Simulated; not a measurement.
# GaGeTe (R-3m): single point with PBE

Aim: the single point of GaGeTe with PBE.

Program: an electronic-structure code. These are calculated values, not measurements. Logs are shortened: lines on timing, memory, paths and dates and some standing lists are left out, and cuts for length are marked.

## Step 1: Starting point

It takes space group R-3m (No. 166, trigonal). The conventional cell has a = 4.072 Å, b = 4.072 Å, c = 36.015 Å, α = 90.00°, β = 90.00°, γ = 120.00°. Te (site symmetry 3m) is surrounded by 3 Ga at 2.67 Å. Ge (site symmetry 3m) is surrounded by 1 Ga at 2.44 Å and 3 Ge at 2.48 Å. Around Ga (site symmetry 3m) lie 1 Ge at 2.44 Å and 3 Te at 2.67 Å.

The cell is a database's computed one.

## Step 2: Single point, PBE

File input.yaml:

```yaml
crystal:
  lattice:
    - [2.0360825463, 1.1755328062, 12.0049082522]
    - [-2.0360825463, 1.1755328062, 12.0049082522]
    - [0.0, -2.3510656124, 12.0049082522]
  atoms:
    - { symbol: Te, position: [0.88636525, 0.88636525, 0.88636525] }
    - { symbol: Te, position: [0.11363475, 0.11363475, 0.11363475] }
    - { symbol: Ge, position: [0.67776313, 0.67776313, 0.67776313] }
    - { symbol: Ge, position: [0.32223687, 0.32223687, 0.32223687] }
    - { symbol: Ga, position: [0.74540703, 0.74540703, 0.74540703] }
    - { symbol: Ga, position: [0.25459297, 0.25459297, 0.25459297] }
hamiltonian:
  xc: pbe
  pseudopotentials: { kind: paw }
kpoints:
  mp_grid: { grid: [8, 8, 8] }
scf:
  occupations: { method: gaussian, width: 0.012 }
output:
  forces: true
  stress: true
  eigenvalues: true
```

Potentials or basis: built-in PAW.

The run is started by

```console
$ dft run input.yaml --threads 2 --pin off --max-ram 5632MiB --backend cpu --events-out ev --progress --plain --runs-dir out
```

What it wrote:

```text
Warning: RAYON_NUM_THREADS=2 ignored (pool sized by the plan → 2); use --threads N
basis.fft_grid_basis auto: the FFT boxes are laid along the combinations [[1, 0, -1], [0, 1, -1], [0, 0, 1]] of the cell's own vectors, 4.072, 4.072 and 12.233 Å long. The dense box has 30×30×90 points. Along the cell's own vectors, as sized, it would have 90×90×90, 9.00 times as many. Of the 12 symmetry operations that the crystal satisfies within crystal.symmetry.tolerance (time reversal apart; of a slab, those that keep its plane) the dense box along the cell's own vectors carries 12, and the one as laid loses 8 of those. basis.fft_grid_basis: typed keeps the cell's own vectors: state it where this run's energies or levels are differenced outside the engine with another run's, or held beside a run that keeps those vectors.
Engine: dft, x86_64-unknown-linux-gnu
Pseudopotentials: kind: paw
Pseudopotential: Te, paw, valence charge 16, recommended cutoff 420 eV (normal), Te.paw
Pseudopotential: Ge, paw, valence charge 14, recommended cutoff 420 eV (normal), Ge.paw
Pseudopotential: Ga, paw, valence charge 13, recommended cutoff 420 eV (normal), Ga.paw
Functional definition: PBE
  parameter kappa = 0.804
  parameter beta = 0.06672455060314922
  exchange = pbe_x(kappa = kappa, mu = beta*pi^2/3)
  correlation = pbe_c(beta = beta)
Crystal: 6 atoms, lattice volume = 172.401 Å³
Basis set: ecut = 420 eV, 3383 PW (Γ), FFT grids on a1−a3, a2−a3, a3, exchange–correlation on 60×60×180 points (8 copies of the dense FFT grid, shifted against one another)
Bands: 52, of which v1, the nominal top of the filled ones, is band 43 counted from 1 (42 counted from 0)
Symmetry: 12 space group operations
Space group: R-3m (ITA 166), of the structure as read, at distance tolerance 5.6e-5 Å
k-points: 65 of 512
Non-local potential: Te, projectors of the file, l = 0: 2, l = 1: 2, l = 2: 2, l = 3: 2
Non-local potential: Ge, projectors of the file, l = 0: 2, l = 1: 2, l = 2: 3, l = 3: 1
Non-local potential: Ga, projectors of the file, l = 0: 2, l = 1: 2, l = 2: 3, l = 3: 1
PAW form: soft (Blöchl's): semilocal exchange-correlation on the pseudo side does not see the compensation charge
PAW one-centre angular grid: Te, 590 points (default); XC on 64 Gauss nodes
PAW one-centre angular grid: Ge, 590 points (default); XC on 64 Gauss nodes
PAW one-centre angular grid: Ga, 590 points (default); XC on 64 Gauss nodes
Initial density: superposition of atomic densities (neutral atoms: chi_scale 0, normalization atom), corrected by the library's trained network
Initial wavefunctions: pseudopotential atomic-orbital guess
Functional: x = pbe(κ = 0.804, μ = 0.2195149727645171), c = pbe(β = 0.06672455060314922)
SCF iter   1: F=—  HF=-30117.367894 eV  |F-HF|=—  |Δ(HF+E_count)|=         —  Δρ=1.87e-3  dr2=1.18e-2  ethr=1.77e-3  ⟨swp⟩=6.9  Hψ=12860  notcnv=0
preconditioner: auto → Resta (q_TF=auto, 2.430 Å⁻¹)  ε∞=3.2  [insulator: Δε(μ)=0.320 eV  Ē_g=12.958 eV  σ=0.012 eV  W_gap=1.00  n_scr=44 (ndim 8)  ℏωp=19.2 eV  f_vac=0.118  D(μ)=0.00/eV (n_scr^D=0)  ε∞_Penn≈3.2]
SCF iter   2: F=—  HF=-30117.362550 eV  |F-HF|=—  |Δ(HF+E_count)|=   5.34e-3  Δρ=1.07e-3  dr2=2.73e-3  ethr=1.37e-5  ⟨swp⟩=3.0  Hψ=6071  notcnv=0  defer=205
SCF iter   3: F=—  HF=-30117.362347 eV  |F-HF|=—  |Δ(HF+E_count)|=   2.03e-4  Δρ=4.55e-4  dr2=5.44e-4  ethr=3.18e-6  ⟨swp⟩=2.0  Hψ=5050  notcnv=0  defer=140
automatic band count: iteration 3 solves 51 bands in place of 52: the levels show a gap, and the empty bands left out lie too high to hold charge; the band table lists the bands solved (type scf.n_extra_bands for more)
SCF iter   4: F=—  HF=-30117.362353 eV  |F-HF|=—  |Δ(HF+E_count)|=   6.75e-6  Δρ=1.30e-4  dr2=4.41e-5  ethr=6.33e-7  ⟨swp⟩=2.0  Hψ=4980  notcnv=0  defer=140
SCF iter   5: F=—  HF=-30117.362373 eV  |F-HF|=—  |Δ(HF+E_count)|=   1.99e-5  Δρ=6.43e-5  dr2=1.24e-5  ethr=5.13e-8  ⟨swp⟩=3.0  Hψ=5970  notcnv=0  defer=140
SCF iter   6: F=—  HF=-30117.362385 eV  |F-HF|=—  |Δ(HF+E_count)|=   1.14e-5  Δρ=3.16e-5  dr2=2.00e-6  ethr=1.44e-8  ⟨swp⟩=2.0  Hψ=4670  notcnv=0  defer=140
SCF iter   7: F=—  HF=-30117.362386 eV  |F-HF|=—  |Δ(HF+E_count)|=   9.05e-7  Δρ=9.52e-6  dr2=2.56e-7  ethr=2.33e-9  ⟨swp⟩=2.0  Hψ=4670  notcnv=0  defer=140
SCF iter   8: F=-30117.362386 eV  HF=-30117.362386 eV  |F-HF|=4.60e-9  |Δ(HF+E_count)|=   4.15e-7  Δρ=3.56e-6  dr2=2.24e-8  ethr=1.16e-10  ⟨swp⟩=9.5  Hψ=14024  notcnv=0
SCF 1 converged in 8 iterations: F = -30117.362386 eV  dr2 = 2.24e-8
SCF converged after 8 iterations
Free energy (F): -30117.362386 eV
Harris-Foulkes:  -30117.362386 eV  (|F-HF|=4.60e-9)
Internal energy: -30117.362386 eV  (E = F + TS)
E sigma→0 (E₀):  -30117.362386 eV
Fermi energy:    7.442334 eV
--- Per-component energies (eV) ---
  E_band       = -1043.976205
  E_kinetic    = 814.111093
  E_local      = -13404.464153  (includes V_loc(G=0)·N_el)
  E_nonlocal   = 1064.825906
  E_hartree    = 6570.034156
  E_xc         = -537.199285
  E_vxc        = -452.342067  (∫ρ·V_xc dr)
  E_paw        = -17340.867185  (= ΣΔE_a)
  E_vpaw       = -2206.182981  (= ΣTr[D̂ρ^β])
  E_aug_tail   = 0.000031  (compensation charges beyond the density's cutoff)
  E_ewald      = -7283.802950
  E_smearing   = -0.000000  (= −TS)
  E_closure    = -0.000000  (closes the sum)
  Σ components = -30117.362386   (vs F -30117.362386, Δ=0.00e0)
--- Forces (eV/Å), atoms counted from 1 ---
  atom   1  Te     0.00000000    -0.00000000    -0.21514349
  atom   2  Te     0.00000000     0.00000000     0.21514349
  atom   3  Ge     0.00000000     0.00000000    -0.03809563
  atom   4  Ge     0.00000000    -0.00000000     0.03809563
  atom   5  Ga     0.00000000    -0.00000000    -0.01619529
  atom   6  Ga    -0.00000000     0.00000000     0.01619529
  max |Σ_I F_I| component: 3.47e-18 eV/Å
--- Stress (GPa, compression-positive) ---
        1.764091       0.000000       0.000000
        0.000000       1.764091      -0.000000
        0.000000      -0.000000       1.871508
  P = ⅓ Tr σ = 1.7999 GPa (17.999 kbar)
--- Band table (eV; the first three rows and the last of 65) ---
  k-point 0: bands = ["-29.6768", "-29.6768", "-29.6768", "-29.6768", "-29.6165", "-29.6165", "-29.6163", "-29.6163", "-29.5964", "-29.5962", "-17.3079", "-17.3079", "-17.2452", "-17.2452", "-17.1987", "-17.1720", "-17.0908", "-17.0908", "-17.0659", "-17.0659", "-7.9114", "-7.9114", "-7.9113", "-7.9113", "-7.9000", "-7.8909", "-7.8503", "-7.8503", "-7.8500", "-7.8500", "-5.3237", "-5.1356", "-4.1019", "0.4995", "1.9405", "4.6412", "6.0495", "6.0495", "6.2023", "6.2023", "6.3018", "6.6825", "6.6825", "7.7757", "8.5683", "8.9118", "9.9954", "9.9954", "10.9546", "10.9546", "11.3378"]
  k-point 1: bands = ["-29.6768", "-29.6768", "-29.6763", "-29.6763", "-29.6167", "-29.6166", "-29.6165", "-29.6163", "-29.5961", "-29.5959", "-17.3128", "-17.3101", "-17.2404", "-17.2362", "-17.2019", "-17.1683", "-17.1007", "-17.0987", "-17.0612", "-17.0586", "-7.9233", "-7.9225", "-7.9084", "-7.9082", "-7.8937", "-7.8859", "-7.8533", "-7.8530", "-7.8507", "-7.8504", "-5.1724", "-4.9916", "-3.9461", "0.5006", "1.9906", "4.1367", "4.8855", "5.0351", "5.7550", "5.8633", "5.9169", "6.4442", "6.5788", "8.7481", "9.1194", "9.5445", "9.8016", "10.3608", "10.9241", "11.2378", "11.2856"]
  k-point 2: bands = ["-29.6767", "-29.6767", "-29.6750", "-29.6750", "-29.6171", "-29.6169", "-29.6167", "-29.6164", "-29.5954", "-29.5953", "-17.3208", "-17.3106", "-17.2374", "-17.2179", "-17.2112", "-17.1550", "-17.1169", "-17.1071", "-17.0595", "-17.0488", "-7.9452", "-7.9444", "-7.9013", "-7.9011", "-7.8855", "-7.8790", "-7.8591", "-7.8587", "-7.8513", "-7.8509", "-4.7514", "-4.5957", "-3.4974", "0.3178", "1.8169", "2.6726", "3.7497", "3.8777", "5.2147", "5.3737", "5.4655", "5.9659", "6.4032", "8.4231", "8.8494", "9.3168", "9.9464", "10.8473", "11.4389", "11.9734", "11.9831"]
  k-point 64: bands = ["-29.6768", "-29.6768", "-29.6768", "-29.6768", "-29.6165", "-29.6165", "-29.6163", "-29.6163", "-29.5964", "-29.5962", "-17.3079", "-17.3079", "-17.2452", "-17.2452", "-17.1986", "-17.1720", "-17.0908", "-17.0908", "-17.0659", "-17.0659", "-7.9114", "-7.9114", "-7.9113", "-7.9113", "-7.9000", "-7.8908", "-7.8503", "-7.8503", "-7.8500", "-7.8500", "-5.2490", "-5.2266", "-4.0769", "0.3458", "2.4151", "3.8913", "6.1067", "6.1067", "6.1298", "6.1298", "6.6997", "6.6997", "7.3041", "7.5805", "8.1559", "8.9007", "10.0075", "10.0075", "10.8916", "10.8916", "11.3775"]
```

It took 8.3 s on 2 threads of Intel Xeon 6975P-C (Granite Rapids), shared host; peak memory 0.78 GiB.

Results:

```yaml
Free_energy: -30117.3624 eV
Pressure: 1.8 GPa
Largest_force: 0.215 eV/Å
Band_gap_on_the_k_mesh: 0.28 eV, direct
```

Forces on the atoms (eV/Å):
```
Te   0.000  0.000 -0.215
Te   0.000  0.000  0.215
Ge   0.000  0.000 -0.038
Ge   0.000  0.000  0.038
Ga   0.000  0.000 -0.016
Ga   0.000  0.000  0.016
```

Levels at points of the mesh, in eV from the valence-band top:
| k point | band 40 | band 41 | band 42 | band 43 | band 44 | band 45 | band 46 | band 47 |
| --- | --- | --- | --- | --- | --- | --- | --- | --- |
| (0.00, 0.00, 0.00) | -1.10 | -1.00 | -0.62 | -0.62 | 0.47 | 1.26 | 1.61 | 2.69 |
| (0.00, 0.00, -0.50) | -2.66 | -2.51 | -1.87 | -1.73 | 0.97 | 1.17 | 1.31 | 1.93 |
| (0.00, -0.50, -0.50) | -2.53 | -2.40 | -1.92 | -1.51 | 0.58 | 1.20 | 1.29 | 1.72 |
| (-0.50, -0.50, -0.50) | -1.17 | -0.60 | -0.60 | 0.00 | 0.28 | 0.85 | 1.60 | 2.70 |

Caveat: spin-orbit coupling is left out, which moves the levels of the heavy elements. A k mesh can miss the band edges.
